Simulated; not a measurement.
TiAs:

```
As Ti
1.0
     3.68019    0.00000    0.00000
    -1.84009    3.18714    0.00000
     0.00000    0.00000    6.02367
As Ti
2 2
Direct
  0.33333 0.66667 0.25000
  0.66667 0.33333 0.75000
  0.00000 0.00000 0.00000
  0.00000 0.00000 0.50000
```

The cell is a database's computed one.

* Program: an electronic-structure code
* Task: relaxation of cell and atoms
* Functional: BLYP
* Potentials or basis: built-in PAW
* Cutoff: 420 eV (not typed: the program's choice for these potentials)
* k mesh: 8 × 8 × 5
* Occupations: fermi-dirac, width 0.05 eV
* Spin: no spin polarisation

At the start: volume 17.66 Å³/atom.

Problem. Where does the relaxation end?

Solution. It ends after 5 steps and the volume is 18.71 Å³/atom (+5.9 %); space group P6_3/mmc (No. 194, to 0.05 Å).

The path:
```csv
step,energy change (eV),largest force (eV/Å),volume (Å³)
1,0.0000,0.0000,70.65
2,-0.0710,0.0000,76.11
3,-0.0809,0.0000,74.96
4,-0.0810,0.0000,74.85
5,-0.0823,0.0000,74.85
```

Final structure:
```
As Ti
1.0
     3.76306    0.00000    0.00000
    -1.88153    3.25891    0.00000
     0.00000    0.00000    6.10316
As Ti
2 2
Direct
  0.33333 0.66667 0.25000
  0.66667 0.33333 0.75000
  0.00000 0.00000 0.00000
  0.00000 0.00000 0.50000
```

Caveat: the plane-wave basis is chosen anew once the cell has moved, so the energies of steps on either side of that aren't comparable; the PAW data sets come from PBE, with cores solved anew for the run's functional, which leaves a small shift of forces and pressure.

Cost: the BLYP cell relaxation behind this (4 atoms in its input) took 9 s on 2 threads of AMD EPYC 7R43 (Zen 3), with a peak memory of 0.47 GiB. Command: `dft run input.yaml --threads 2 --pin off --max-ram 5632MiB --backend cpu --events-out ev --progress --plain --runs-dir out`. The host was shared, so the time is rough. The program was a development build.
